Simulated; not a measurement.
# Point defect: N interstitial in SnS2

These are results of DFT PBE, scalar-relativistic, plane waves, PAW, not measurements. (420 eV cutoff, 2×2×2 k-mesh, shifted by half a step, Gaussian smearing of 0.01 eV, collinear spin in charge 0, -2 alone)

Host crystal, relaxed:

```xyz
3
Lattice="3.7031 0.0000 0.0000 -1.8516 3.2070 0.0000 0.0000 0.0000 6.8277" Properties=species:S:1:pos:R:3 pbc="T T T"
Sn    0.0000    0.0000    0.0000
S     0.0000    2.1380    1.4779
S     1.8516    1.0690    5.3498
```

Supercell of 27 atoms, rows in host cell vectors: -1 1 1; -1 -2 1; 2 1 1. Atoms relax at the host's cell from a start displaced at random by 0.06 Å near the defect, so other minima may exist. The cell is small, so energies carry finite-size errors of tenths of an eV. The host's Kohn–Sham gap is 1.53 eV. Atoms are taken from and returned to the elements' standard states. Charged cells are corrected for image charges with the computed static dielectric tensor (mean 12.3) and aligned with the host's potential at far atoms (alignment terms reach 0.71 eV). No band-filling term is added, and the Fermi level counts from the host's valence band top.

Starting moments were lost in some runs.

Defect: N interstitial set at (0.312, 0.625, 0.571) of the host cell. In charges 0, -1, -2 some atom moved by up to 0.8 Å, so the relaxed defect can differ in kind from the start. Before relaxation its nearest neighbours are 1 S at 2.43 Å, 2 S at 2.53 Å, 1 S at 2.69 Å.

```json
{"charge": "0", "E_f at the valence band top (eV)": "3.58", "over the neutral state (eV)": "0.00", "moment (μB)": "1.00", "largest move (Å)": "0.79", "atoms near the site": "1 S at 1.66 Å, 1 S at 1.69 Å"}
{"charge": "-1", "E_f at the valence band top (eV)": "4.93", "over the neutral state (eV)": "1.35", "moment (μB)": "0.00", "largest move (Å)": "0.72", "atoms near the site": "1 S at 1.65 Å, 1 S at 1.70 Å"}
{"charge": "-2", "E_f at the valence band top (eV)": "6.84", "over the neutral state (eV)": "3.26", "moment (μB)": "0.00", "largest move (Å)": "0.77", "atoms near the site": "2 S at 1.67 Å, 1 S at 3.01 Å"}
```

Among the charges computed the stable one is 0 at the valence band top, changing to -1 at 1.35 eV. In charge -2 the extra carrier would gain by moving to a band edge of the host, so it isn't bound in the gap. In charge 0, -2 the cell has partly filled bands: a level of the defect may be part filled, the carrier may sit in the host's bands, or levels may cross between the k points, so transitions that involve it are doubtful. Other sites of the defect weren't tried.

Timing: 7 of the runs behind this (inputs of 2 to 32 atoms) took 3.7 s to 5.2 min of wall time each (median 25 s), on 1 to 10 threads of various AMD EPYC and Intel Xeon processors (where recorded). Among them: PBE single point (27 atoms), 3.7 s on 4 threads; PBE relaxation (3 runs, 28 atoms), 76 s to 5.2 min each on 4 threads. Launch command of the longest: `dft run input.yaml --threads 4 --pin off --max-ram 10240MiB --backend cpu --events-out ev --progress --plain --runs-dir out`. This isn't a like-for-like benchmark. Some machines were shared, and the program was a development build.
